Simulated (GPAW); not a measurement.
# ZrO2 (P1) in GPAW: single point with PBE

Aim: the single point of ZrO2 with PBE.

Everything below comes from runs of GPAW 26.7.0. Logs are shortened: lines on timing, memory, paths and dates and some standing lists are left out, and cuts for length are marked. The log counts tension as positive stress, the text compression.

**1. The cell of the first run**

The typed cell holds 6 atoms: a = 4.868 Å, b = 4.868 Å, c = 3.259 Å, α = 90.00°, β = 90.00°, γ = 90.00°.

The cell comes from a database or a generator and needn't be the stable form of this composition.

**2. Single point, PBE (atoms moved at random, drawn with an rms of 0.05 Å)**

The input, run.py:

```python
from ase import Atoms
from ase.dft.bandgap import bandgap
from ase.io import write
from ase.units import GPa
from ase.parallel import parprint
from gpaw import GPAW, PW

atoms = Atoms(['Zr', 'Zr', 'O', 'O', 'O', 'O'],
              cell=[[4.8677074977, 0.0, 0.0],
                    [0.0, 4.8677074977, 0.0],
                    [0.0, 0.0, 3.2587998175]],
              scaled_positions=[[0.494574, 0.510327, 0.499024],
                                [-0.009128, -0.009964, -0.008346],
                                [0.306702, 0.684903, -0.004542],
                                [0.816171, 0.801177, 0.49913],
                                [0.199833, 0.195374, 0.513725],
                                [0.696491, 0.308095, -0.000731]],
              pbc=True)

calc = GPAW(mode=PW(800),
            xc='PBE',
            kpts={'size': (6, 6, 8), 'gamma': True},
            occupations={'name': 'fermi-dirac', 'width': 0.05},
            nbands=43,
            convergence={'density': 1e-05, 'energy': 1e-05},
            maxiter=150,
            txt='gpaw.txt')
atoms.calc = calc
energy = atoms.get_potential_energy()
forces = atoms.get_forces()
stress = atoms.get_stress()
calc.write('gs.gpw')
write('result.traj', atoms)
parprint(f'Energy: {energy:.6f} eV')
parprint('Forces (eV/A):')
parprint(forces.round(4))
parprint('Stress (GPa):', (stress / GPa).round(3))
parprint('Fermi level:', round(calc.get_fermi_level(), 4), 'eV')
parprint(f'Gap: {bandgap(calc)[0]:.4f} eV, direct: {bandgap(calc, direct=True)[0]:.4f} eV')
```

Potentials or basis: GPAW PAW data sets (gpaw-data 1.2.1), pw.

Launch:

```bash
OMP_NUM_THREADS=1 mpirun -n 4 gpaw python run.py
```

gpaw.txt:

```text
__  _  _
 | _ |_)|_||  |
 |__||  | ||/\| - 26.7.0

Input parameters:
  mode=PW(ecut=800.0),
  convergence={'density': 1e-05, 'energy': 1e-05},
  kpts=MonkhorstPack(size=(6, 6, 8), gamma=True),
  maxiter=150,
  nbands=43,
  occupations=Occupations(name='fermi-dirac', width=0.05),
  xc=XC(name='PBE')

Diagonalizing LCAO Hamiltonian
Converting LCAO to pw mode
    .-----------Zr
   /|  O        |
  / |     O     |
 *  |   Zr   O  |
 |  O-----------.
 | /           /
 |/           /
 *-----------*

Atoms  # Å, Bohr magnetons
|   | symbol |         x |         y |         z |    initial magnetic moments |
|---|--------|-----------|-----------|-----------|-----------------------------|
| 0 |     Zr |  2.407442 |  2.484123 |  1.626219 | ( 0.0000,  0.0000,  0.0000) |
| 1 |     Zr | -0.044432 | -0.048502 | -0.027198 | ( 0.0000,  0.0000,  0.0000) |
| 2 |      O |  1.492936 |  3.333907 | -0.014801 | ( 0.0000,  0.0000,  0.0000) |
| 3 |      O |  3.972882 |  3.899895 |  1.626565 | ( 0.0000,  0.0000,  0.0000) |
| 4 |      O |  0.972729 |  0.951023 |  1.674127 | ( 0.0000,  0.0000,  0.0000) |
| 5 |      O |  3.390314 |  1.499716 | -0.002382 | ( 0.0000,  0.0000,  0.0000) |

Unit cell  # Å
| periodic |        x |        y |        z |  lengths |    angles |
|----------|----------|----------|----------|----------|-----------|
|      yes | 4.867707 | 0.000000 | 0.000000 | 4.867707 | 90.000000 |
|      yes | 0.000000 | 4.867707 | 0.000000 | 4.867707 | 90.000000 |
|      yes | 0.000000 | 0.000000 | 3.258800 | 3.258800 | 90.000000 |

Number of symmetries: 1
Symmetry operations  # r_c * U_cc + t_c -> r_c
|   | kind |            matrix            |
|---|------|------------------------------|
| 0 |  E   |  1, 0, 0,  0, 1, 0,  0, 0, 1 |

BZ-sampling:
  Number of BZ points: 288
  Number of IBZ points: 148

  Monkhorst-Pack size: [6, 6, 8]
  Monkhorst-Pack shift: [0.08333333333333333, 0.08333333333333333, 0.0625]

K-points  # in reciprocal-cell coordinates
|     |                                coordinates |     weight |
|-----|--------------------------------------------|------------|
|   0 | (  0.00000000,   0.00000000,   0.00000000) | 0.00347222 |
|   1 | (  0.00000000,   0.00000000,   0.12500000) | 0.00694444 |
|   2 | (  0.00000000,   0.00000000,   0.25000000) | 0.00694444 |
|   3 | (  0.00000000,   0.00000000,   0.37500000) | 0.00694444 |
|   4 | (  0.00000000,   0.00000000,   0.50000000) | 0.00347222 |
|   5 | (  0.00000000,   0.16666667,  -0.37500000) | 0.00694444 |
|   6 | (  0.00000000,   0.16666667,  -0.25000000) | 0.00694444 |
|   7 | (  0.00000000,   0.16666667,  -0.12500000) | 0.00694444 |
|   8 | (  0.00000000,   0.16666667,   0.00000000) | 0.00694444 |
|   9 | (  0.00000000,   0.16666667,   0.12500000) | 0.00694444 |
| ... |                                            |            |
| 147 | (  0.50000000,   0.50000000,   0.50000000) | 0.00347222 |

Plane wave coefficients: 3999
Cutoff: 800.0 eV

Spin-components: 1 (collinear spins)
Bands:           43
Projectors:      32
Spin-degeneracy: 2
Datatype:        complex128

Parallelization:
  kpt:    4
  domain: 1
  band:   1

Density:
  Valence electrons: 48.0
  Components: 1
  Grid points: [32 32 24]
  Charge: 0.0  # |e|

Potential:
  Grid points: [32 32 24]

species:
  Zr:
    name:    Zirconium
    Z:       40.0
    valence: 12
    core:    28
    charge:  0.0  # [|e|]
    compensation charges:
      type: gauss
      rc: 0.40  # [Å]
      lmax: 2
    cutoffs:
      filter: 2.39  # [Å]
      core: 1.59  # [Å]
    projectors
    | kind |    occ | energy [eV] | rcut [Å] |
    |------|--------|-------------|----------|
    |   4s |  2.000 |     -54.478 |    1.323 |
    |   5s |  2.000 |      -4.438 |    1.323 |
    |   4p |  6.000 |     -32.467 |    1.334 |
    |   5p |  0.000 |      -1.470 |    1.334 |
    |   4d |  2.000 |      -3.600 |    1.244 |
    |    d |        |      23.611 |    1.244 |

    Using partial waves for Zr as LCAO basis

  O:
    name:    Oxygen
    Z:       8.0
    valence: 6
    core:    2
    charge:  0.0  # [|e|]
    compensation charges:
      type: gauss
      rc: 0.21  # [Å]
      lmax: 2
    cutoffs:
      filter: 1.17  # [Å]
      core: 0.83  # [Å]
    projectors
    | kind |    occ | energy [eV] | rcut [Å] |
    |------|--------|-------------|----------|
    |   2s |  2.000 |     -23.961 |    0.688 |
    |   2p |  4.000 |      -9.029 |    0.598 |
    |    s |        |       3.251 |    0.688 |
    |    p |        |      18.182 |    0.598 |
    |    d |        |       0.000 |    0.619 |

    Using partial waves for O as LCAO basis

Reference energy: -203950.551675  # eV

eigensolver:
  PPCG
  Converge bands: occupied
  niter=2

density mixing:
  MSR1-Mixer
  Pratt-step length: 0.05
  Maximum mixing coefficient: 0.75
  Old densities: 10
  SVD Regularization: 0.005
  Good broyden scale: 1.0
  Trust region scale: 1.0
  Backstep threshold: 4.0
  History deletion threshold: 6.0
  Fourier metric: weight=20.0, sigma=0.015

occupation numbers:
  Fermi-Dirac:
    width: 0.0500  # eV

poisson solver:
  ecut: 6400.0  # eV

xc functional:
  name: PBE with 2 nearest neighbor stencil

convergence criteria:
- Maximum integral of absolute [dens]ity change: 1e-05 electrons / valence electron
- Maximum [total energy] change in last 3 cyles: 1e-05 eV / valence electron
- Maximum integral of absolute [eigenst]ate change: 4e-08 eV^2 / valence electron
maximum number of iterations: 150

SCF iterations
|iter     | |      energy | eigst |  dens |
|---------|-|-------------|-------|-------|
|iter:   1| |  -64.027165 | +0.36 |       |
|iter:   2| |  -61.697903 | -1.25 | -0.79 |
|iter:   3| |  -56.053490 | -0.41 | -0.85 |
|iter:   4| |  -56.025643 | -2.00 | -1.43 |
|iter:   5| |  -56.049572 | -2.47 | -1.67 |
|iter:   6| |  -56.046478 | -3.65 | -2.52 |
|iter:   7| |  -56.046156 | -4.44 | -2.91 |
|iter:   8| |  -56.046158c| -5.17 | -3.22 |
|iter:   9| |  -56.046164c| -6.27 | -3.66 |
|iter:  10| |  -56.046166c| -7.13 | -4.03 |
|iter:  11| |  -56.046166c| -8.16c| -4.77 |
|iter:  12| |  -56.046166c| -8.18c| -5.15c|

Converged in 12 steps
Energy contributions relative to reference atoms: (reference = -203950.551675)

Energy contributions:
  Kinetic:          54.029003
  Coulomb:         -63.955490
  Zero:              1.247517
  External:          0.000000
  Xc:              -47.367196
  Entropy:          -0.000000
  Spinorbit:         0.000000
  ----------------------------
  Free energy:     -56.046166
  Extrapolated:    -56.046166

dipole moment: (17.031453, 16.997092, 29.455060)  # |e|*Ang

Fermi level: 6.761
Eigenvalues  # (at kpt = [0.000, 0.000, 0.000])
| band index |      eig [eV] | occ [0-2] |
|------------|---------------|-----------|
|          0 |       -42.093 |     2.000 |
|        ... |               |           |
|         16 |         2.008 |     2.000 |
|         17 |         3.885 |     2.000 |
|         18 |         3.962 |     2.000 |
|         19 |         4.217 |     2.000 |
|         20 |         4.926 |     2.000 |
|         21 |         4.957 |     2.000 |
[... 8 lines left out ...]
|         30 |        12.524 |     0.000 |
|         31 |        12.745 |     0.000 |
|        ... |               |           |
|         42 |        23.322 |     0.000 |

Gap: 3.456 eV
Transition (v -> c):
  (s=0, k=0, n=23, [0.00, 0.00, 0.00]) -> (s=0, k=126, n=24, [0.50, 0.00, 0.50])
Direct/indirect transitions are different
Direct gap: 3.590 eV
Transition at: (s=0, k=0, n=23, [0.00, 0.00, 0.00])

Forces  # eV/Ang
|        x |        y |        z |
|----------|----------|----------|
|  0.12349 | -1.49723 | -0.06808 |  # Zr   0
|  0.63063 |  1.52033 |  0.15553 |  # Zr   1
| -0.33354 |  0.76012 |  0.20932 |  # O    2
| -0.36238 | -0.14709 | -0.01794 |  # O    3
| -0.23411 | -0.42862 | -0.30114 |  # O    4
|  0.17661 | -0.20763 |  0.02258 |  # O    5

Stress tensor  # eV/Ang^3
|         x |         y |         z |
|-----------|-----------|-----------|
| -0.013216 | -0.002263 |  0.001943 |
| -0.002263 | -0.008544 | -0.000971 |
|  0.001943 | -0.000971 | -0.018842 |

# Writing to gs.gpw (mode='')
```

Run time: 2.7 min. Hardware: 4 MPI ranks of Intel Xeon Platinum 8375C at 2.90GHz (Ice Lake), shared host; peak memory 0.34 GiB.

Results:

```yaml
Free_energy: -56.0462 eV
Pressure: 2.2 GPa
Largest_force: 1.653 eV/Å
Band_gap_on_the_k_mesh: 3.46 eV, indirect (least direct gap 3.59 eV)
```

Forces in eV/Å, atoms in the order of the input:
```
Zr   0.123 -1.497 -0.068
Zr   0.631  1.520  0.156
O   -0.334  0.760  0.209
O   -0.362 -0.147 -0.018
O   -0.234 -0.429 -0.301
O    0.177 -0.208  0.023
```
